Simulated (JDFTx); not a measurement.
Crystal: BaC2.

```
Ba C
1.0
    -2.20352    2.20352    3.63449
     2.20352   -2.20352    3.63449
     2.20352    2.20352   -3.63449
Ba C
1 2
Cartesian
  0.0000 0.0000 0.0000
  0.0000 0.0000 3.0020
  0.0000 0.0000 4.2670
```

The cell comes from a database or a generator and needn't be the stable form of this composition.

```yaml
Program: JDFTx 1.7.0 (patched build)
Task: relaxation of cell and atoms
Functional: r2SCAN
Potentials_or_basis: SG15-PBE-1.2 with smoothed tails
Cutoff: 1361 eV
Density_cutoff: 10885 eV
k_mesh: 4 × 4 × 4
Occupations: fermi-dirac, width 0.05 eV
Spin: no spin polarisation
```

At the start: pressure -1.5 GPa; volume 23.53 Å³/atom.

Task: How do energy, volume and symmetry change on relaxing?

Result: Over 11 steps the energy falls by 2.5 meV/atom and the volume is 23.07 Å³/atom (-2.0 %); space group I4/mmm (No. 139, to 0.05 Å).

The path:
```
step  energy change (eV)  largest force (eV/Å)  pressure (GPa)  volume (Å³)
   1              0.0000                0.7660           -1.48        70.59
   2             -0.0028                0.5085           -0.36        70.51
   3             -0.0044                0.0232           -0.77        70.51
   4             -0.0052                0.0552           -0.72        70.33
   5             -0.0052                0.0188           -0.66        70.33
   6             -0.0056                0.0062           -0.61        70.22
   7             -0.0067                0.1490           -0.24        69.82
   8             -0.0075                0.0765           -0.01        69.36
   9             -0.0076                0.0049            0.05        69.15
  10             -0.0076                0.0102            0.03        69.17
  11             -0.0076                0.0179           -0.01        69.21
```

Final structure:
```cif
data_structure
_symmetry_space_group_name_H-M 'P 1'
_symmetry_Int_Tables_number 1
_cell_length_a 4.7570
_cell_length_b 4.7570
_cell_length_c 4.7570
_cell_angle_alpha 125.217
_cell_angle_beta 125.217
_cell_angle_gamma 81.179
_cell_volume 69.21
loop_
_atom_site_label
_atom_site_type_symbol
_atom_site_fract_x
_atom_site_fract_y
_atom_site_fract_z
_atom_site_occupancy
Ba1 Ba 0.00000 0.00000 0.00000 1
C1 C 0.41322 0.41322 0.00000 1
C2 C 0.58678 0.58678 0.00000 1
```

Caveat: the k mesh is coarse (spacing up to 0.50 Å⁻¹), so the values aren't converged; meta-GGA forces are noisy on this grid; the potentials were made for another functional, which shifts forces and pressure.

A run of the r2SCAN cell relaxation behind this (3 atoms in its input) took 29 min of wall time on 2 threads of Arm Neoverse V1. The command was `jdftx -c 2 -i BaC2.in -o BaC2.out`. The host was shared with other jobs.
